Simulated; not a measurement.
# Density of states of GdZn

```yaml
crystal:
  lattice:
    - [3.58385, 0.00000, 0.00000]
    - [0.00000, 3.58385, 0.00000]
    - [0.00000, 0.00000, 3.58385]
  atoms:
    - { symbol: Gd, position: [0.00000, 0.00000, 0.00000] }
    - { symbol: Zn, position: [0.50000, 0.50000, 0.50000] }
```

Conventional cell: a = 3.584 Å, b = 3.584 Å, c = 3.584 Å, α = 90.00°, β = 90.00°, γ = 90.00°. Around Gd (atom 1) lie 8 Zn at 3.10 Å. Zn (atom 2) is surrounded by 8 Gd at 3.10 Å.

Structure from Materials Project entry mp-2497 (possibly hypothetical), not relaxed further.

Semilocal functionals without a Hubbard term describe localised f shells poorly; where the shell is localised, the real material differs.

The magnetic state is the one reached from the start moments; no search over orders was made, so it needn't be the ground state.

Spin–orbit coupling is left out, though it moves levels of the heavy atoms by tenths of an eV or more.

Computed with DFT, r2SCAN, all-electron LAPW, scalar-relativistic.

Numerical set-up: a Γ-centred 11×11×11 k mesh, Fermi–Dirac smearing of 0.03 eV, basis error target 1 meV/atom, spin-polarised from start moments Gd1 7 μB, ending with a cell moment of 7.73 μB.

States per eV and cell, averaged over 0.4 eV, from -5.8 to 3.6 eV, with energies (bin centres) from the Fermi level; empty bins are left out. The partial columns, the largest 4 alone, are projections on Löwdin-orthogonalised atomic shells (those that the program's projection atoms carry: the occupied ones and, for some elements, an empty d or f shell; other empty shells have no column), summed over atoms of an element and both spins. Weights on diffuse s and p shells depend on that basis and aren't pure angular character.

```csv
E (eV),spin-up,spin-down,Gd 4f,Gd 5d,Zn 4s,Gd 6s
-5.7,0.65,0.13,0.42,0.03,0.17,0.13
-5.3,17.16,0.17,16.87,0.07,0.19,0.13
-4.9,0.35,0.23,0.07,0.09,0.25,0.13
-4.5,0.71,0.35,0.03,0.29,0.53,0.14
-4.1,0.48,0.90,0.02,0.53,0.68,0.07
-3.7,0.16,0.36,0.01,0.26,0.22,0.01
-3.3,0.13,0.12,0.00,0.14,0.08,0.02
-2.9,0.14,0.05,0.00,0.10,0.04,0.04
-2.5,0.18,0.05,0.00,0.11,0.03,0.08
-2.1,0.40,0.10,0.00,0.29,0.03,0.14
-1.7,0.82,0.20,0.00,0.64,0.03,0.24
-1.3,0.74,0.47,0.01,0.79,0.04,0.22
-0.9,0.56,0.88,0.03,0.94,0.04,0.23
-0.5,0.92,0.72,0.03,1.17,0.03,0.13
-0.1,1.05,0.55,0.04,1.15,0.04,0.04
0.3,0.21,0.63,0.08,0.48,0.04,0.01
0.7,0.55,0.77,0.14,0.88,0.05,0.02
1.1,1.04,0.78,0.24,1.27,0.05,0.10
1.5,0.67,4.62,3.97,0.92,0.05,0.15
1.9,1.06,12.74,11.99,1.36,0.05,0.11
2.3,0.81,0.57,0.15,0.96,0.03,0.07
2.7,0.74,1.51,0.31,1.49,0.07,0.14
3.1,1.26,1.23,0.19,1.69,0.08,0.13
3.5,0.56,0.75,0.07,0.94,0.02,0.06
```

Task: Which of the resolved shells contributes most within 0.3 eV of the Fermi level?

Result: Gd 5d, with 70 % of all states there; Gd 4f follows with 4 %.

Task: Where is the centre of the filled Gd 4f states between -14 eV and the top of the filled states?

Result: -5.38 eV from the Fermi level.

The run behind this (2 atoms in its input) took 90 s of wall time on one thread (processor not recorded). The program was a development build.
